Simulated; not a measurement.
## TaRu, space group P4/mmm: a series of slab calculations

Program: an electronic-structure code, Python API.

Input file `taru.cif`:
```cif
data_TaRu
_cell_length_a 3.053000
_cell_length_b 3.053000
_cell_length_c 3.389000
_cell_angle_alpha 90.00000
_cell_angle_beta 90.00000
_cell_angle_gamma 90.00000
_symmetry_space_group_name_H-M 'P 1'
_symmetry_Int_Tables_number 1
loop_
_symmetry_equiv_pos_as_xyz
'x, y, z'
loop_
_atom_site_label
_atom_site_type_symbol
_atom_site_fract_x
_atom_site_fract_y
_atom_site_fract_z
Ta1 Ta    0.500000    0.500000    0.500000
Ru2 Ru    0.000000    0.000000    0.000000
```

Script `vacuum.py`:
```python
"""Surface of TaRu against the width of the vacuum."""

import warnings

import dft as az
from ase.build import surface
from ase.io import read
import numpy as np
from tabulate import tabulate

warnings.simplefilter("ignore", az.DeckWarning)

atoms = read("taru.cif")
# Miller indices count the vectors of the cell as typed
rows = []
for value in [3.0, 4.0, 5.0, 6.5, 8.0]:
    slab = surface(atoms, (0, 0, 1), 2, vacuum=value)
    slab.pbc = True
    calc = (
        az.Crystal.from_ase(slab).calculation()
        .functional(az.Functional.LDA)
        .occupations("Fermi-Dirac")
        .kpoints(6, 6, 1)
        .electric_field(axis=3, dipole_correction=True)
    )
    report = calc.run(threads=1).report
    face = report["work_function"]
    rows.append((value, len(slab), report["free_energy_ev"], face["dipole_moment_e_ang"], face.get("phi_plus_ev"), face.get("phi_minus_ev")))

print(tabulate(rows, headers=["vacuum each side (A)", "atoms", "F (eV)", "dipole (e A)", "phi upper (eV)", "phi lower (eV)"], floatfmt=".4f", missingval="-"))
```

```console
$ python vacuum.py
RunWarning: efield: at this solve's end the planar-averaged density reaches 4.55e-2 e/Å³ inside the ramp window [0.8598, 0.1402] (bound 1e-5 e/Å³); the window's nearer edge stands 1.45 Å from this [...]
  vacuum each side (A)    atoms       F (eV)    dipole (e A)    phi upper (eV)    phi lower (eV)
----------------------  -------  -----------  --------------  ----------------  ----------------
                3.0000        4  -30878.5724          0.0150            3.6584            4.5350
                4.0000        4  -30878.5091         -0.0062            4.7473            4.7244
                5.0000        4  -30878.5040         -0.0097            4.9031            4.7299
                6.5000        4  -30878.5037         -0.0101            4.9277            4.7315
                8.0000        4  -30878.5036         -0.0101            4.9285            4.7316
```
(Warnings from the package without file and line, shortened, repeats left out.)

Total energies depend on the potentials; only differences at equal settings carry meaning. A total without «per atom» is that of the whole cell that was run. The run is spin-unpolarised. The density doesn't vanish in the vacuum (a short gap or a low cutoff), which blurs the vacuum level. The mesh is modest for a metal, so energies can be off by several to tens of meV an atom and pressures by half a GPa or more; differences at equal mesh fare better. Spin-orbit coupling, which matters for elements this heavy, is left out. The starting cell is as deposited in a crystallographic database; the results hold for this polymorph, which needn't be the stable one. The slabs are thin, unrelaxed cuts of the structure as given, on a modest mesh, so the surface energy isn't converged; Miller indices refer to the cell as typed, and unlike faces give only a mean. The script silences the warnings on its input, which a real study should read. Hardware and time: 20 s on 1 thread of Arm Neoverse V2, with other jobs on the host, peak memory 0.49 GiB.
